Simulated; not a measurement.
# Cs2AgSbBr6: the cell at several levels of theory

An exercise on one series of results from a longer session: the logs are not shown, and one member is left open.

Program: an electronic-structure code. PAW datasets, plane waves, zero pressure. Computed at 0 K without zero-point motion; spin polarisation is off.

## The system as given

The symmetry is Fm-3m (No. 225, cubic); conventional cell a = 11.379 Å, 36.83 Å³ an atom. Cs has 12 Br at 4.02 Å; Ag has 6 Br at 2.86 Å; Sb has 6 Br at 2.83 Å; Br has 1 Sb at 2.83 Å and 1 Ag at 2.86 Å and 4 Cs at 4.02 Å.

Structure file:

```cif
data_structure
_symmetry_space_group_name_H-M 'P 1'
_symmetry_Int_Tables_number 1
_cell_length_a 8.0458
_cell_length_b 8.0458
_cell_length_c 8.0458
_cell_angle_alpha 60.000
_cell_angle_beta 60.000
_cell_angle_gamma 60.000
_cell_volume 368.29
loop_
_atom_site_label
_atom_site_type_symbol
_atom_site_fract_x
_atom_site_fract_y
_atom_site_fract_z
_atom_site_occupancy
Cs1 Cs 0.75000 0.75000 0.75000 1
Cs2 Cs 0.25000 0.25000 0.25000 1
Ag1 Ag 0.50000 0.50000 0.50000 1
Sb1 Sb 0.00000 0.00000 0.00000 1
Br1 Br 0.75155 0.24845 0.24845 1
Br2 Br 0.24845 0.24845 0.75155 1
Br3 Br 0.24845 0.75155 0.75155 1
Br4 Br 0.24845 0.75155 0.24845 1
Br5 Br 0.75155 0.24845 0.75155 1
Br6 Br 0.75155 0.75155 0.24845 1
```

Set-up of the first run:

The input, input.yaml:

```yaml
crystal:
  lattice:
    - [0.0, 5.689253, 5.689253]
    - [5.689253, 0.0, 5.689253]
    - [5.689253, 5.689253, 0.0]
  atoms:
    - { symbol: Cs, position: [0.75, 0.75, 0.75] }
    - { symbol: Cs, position: [0.25, 0.25, 0.25] }
    - { symbol: Ag, position: [0.5, 0.5, 0.5] }
    - { symbol: Sb, position: [0.0, 0.0, 0.0] }
    - { symbol: Br, position: [0.751554, 0.248446, 0.248446] }
    - { symbol: Br, position: [0.248446, 0.248446, 0.751554] }
    - { symbol: Br, position: [0.248446, 0.751554, 0.751554] }
    - { symbol: Br, position: [0.248446, 0.751554, 0.248446] }
    - { symbol: Br, position: [0.751554, 0.248446, 0.751554] }
    - { symbol: Br, position: [0.751554, 0.751554, 0.248446] }
kpoints:
  mp_grid: { grid: [4, 4, 4] }
hamiltonian:
  xc: pbe
scf:
  occupations: { method: fermi_dirac, width: 0.02 }
relax:
  f_tol: 0.005
  cell: {}
```

The run is started by

```bash
dft run input.yaml --threads 8 --pin off --max-ram 20275MiB --backend cpu --events-out ev --progress --plain --runs-dir out
```

Steps of the session up to this table: Relaxation with PBE; Relaxation with r2SCAN; PBEsol: cell and atoms; LDA: cell and atoms.

One table of the session follows, with a row left open; its other results are not shown here.

It belongs to the step «The cells side by side». 

| level | a (Å) | volume (Å³/atom) |
| --- | --- | --- |
| PBE | 11.378 | 36.828 |
| r2SCAN | 11.242 | 35.521 |
| PBEsol | 11.082 | 34.024 |
| LDA | ? | ? |

Q: Estimate the row for LDA from the others.

**Answer.** a (Å): 10.895; volume (Å³/atom): 32.333. In the column «a (Å)» it is the lowest.

From the start to the first minimum the volume moved by -0.0 %. LDA gives the smallest cell and PBE the largest; they differ by 13.9 % in volume, a mean of 4.4 % in length.

Wall-clock times with 10 atoms in the input: PBE relaxation, 3.4 s; LDA relaxation, 6.3 s; PBEsol relaxation, 8.1 s; r2SCAN relaxation, 11 s. They ran on 8 threads of Intel Xeon 6975P-C (Granite Rapids). The times give a sense of scale, and aren't a controlled comparison. The hosts were shared with other jobs. The program was a development build.
